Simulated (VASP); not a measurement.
# SrB6: relaxation of cell and atoms with PBEsol

Crystal: SrB6.

```
Sr B
1.0
     4.19000    0.00000    0.00000
     0.00000    4.19000    0.00000
     0.00000    0.00000    4.19000
Sr B
1 6
Direct
  0.00000 0.00000 0.00000
  0.50000 0.50000 0.20700
  0.50000 0.50000 0.79300
  0.20700 0.50000 0.50000
  0.79300 0.50000 0.50000
  0.50000 0.20700 0.50000
  0.50000 0.79300 0.50000
```

```
Program                : VASP 6.6.1
Task                   : relaxation of cell and atoms
Functional             : PBEsol
Potentials or basis    : VASP PAW PBE potentials, release 64 (Sr_sv, B)
Cutoff                 : 600 eV
k mesh                 : 10 × 10 × 10
Occupations            : methfessel-paxton, width 0.1 eV
Spin                   : no spin polarisation
Further INCAR settings : ALGO = Normal; EDIFF = 1e-06; IBRION = 2; EDIFFG = -0.01; NSW = 90; ISIF = 3
```

```json
{
 "Relaxed volume": "10.40 Å³/atom",
 "Relaxed cell": "a = 4.176 Å, b = 4.176 Å, c = 4.176 Å, α = 90.00°, β = 90.00°, γ = 90.00°",
 "Space group after relaxing (to 0.05 Å)": "Pm-3m (No. 221)",
 "Energy gained by relaxing": "7.5 meV/atom",
 "Ionic steps": "7",
 "Pressure after relaxing": "0.0 GPa",
 "Band gap on the k mesh": "0.02 eV, direct"
}
```

Step by step:
```csv
step,energy change (eV),largest force (eV/Å),pressure (GPa),volume (Å³)
1,0.0000,0.9741,-0.10,73.56
2,0.1100,1.7807,-2.69,73.49
3,-0.0492,0.0047,-1.45,73.53
4,-0.0522,0.0143,0.34,72.65
5,-0.0524,0.0121,-0.02,72.83
6,-0.0524,0.0176,0.02,72.82
7,-0.0524,0.0004,0.01,72.82
```

Final structure:
```xyz
7
Lattice="4.1760 0.0000 0.0000 0.0000 4.1760 0.0000 0.0000 0.0000 4.1760" Properties=species:S:1:pos:R:3 pbc="T T T"
Sr    0.0000    0.0000    0.0000
B     2.0880    2.0880    0.8468
B     2.0880    2.0880    3.3292
B     0.8468    2.0880    2.0880
B     3.3292    2.0880    2.0880
B     2.0880    0.8468    2.0880
B     2.0880    3.3292    2.0880
```

Levels at points of the mesh, in eV from the valence-band top:
```
           k point  band 10  band 11  band 12  band 13  band 14  band 15  band 16  band 17  band 18
(0.00, 0.00, 0.00)    -5.22    -5.22    -0.32    -0.32    -0.32     2.78     2.78     2.78     4.03
(0.50, 0.00, 0.00)    -4.78    -2.13    -2.13    -1.67    -0.18     0.06     3.57     3.57     4.49
(0.50, 0.50, 0.00)    -4.73    -2.70    -2.70    -1.37    -1.37     3.36     3.36     5.29     5.35
(0.50, 0.50, 0.50)    -3.79    -3.79    -0.99    -0.99    -0.99     5.43     5.43     6.81     6.81
```

It took 57 s on 4 MPI ranks on Intel(R) Xeon(R) 6975P-C (Granite Rapids), with other jobs on the host, peak memory 0.27 GiB a rank.

Caveat: the PAW data sets were made with another functional, which shifts forces and pressure a little. As with any semilocal functional, this PBEsol gap is likely too small.
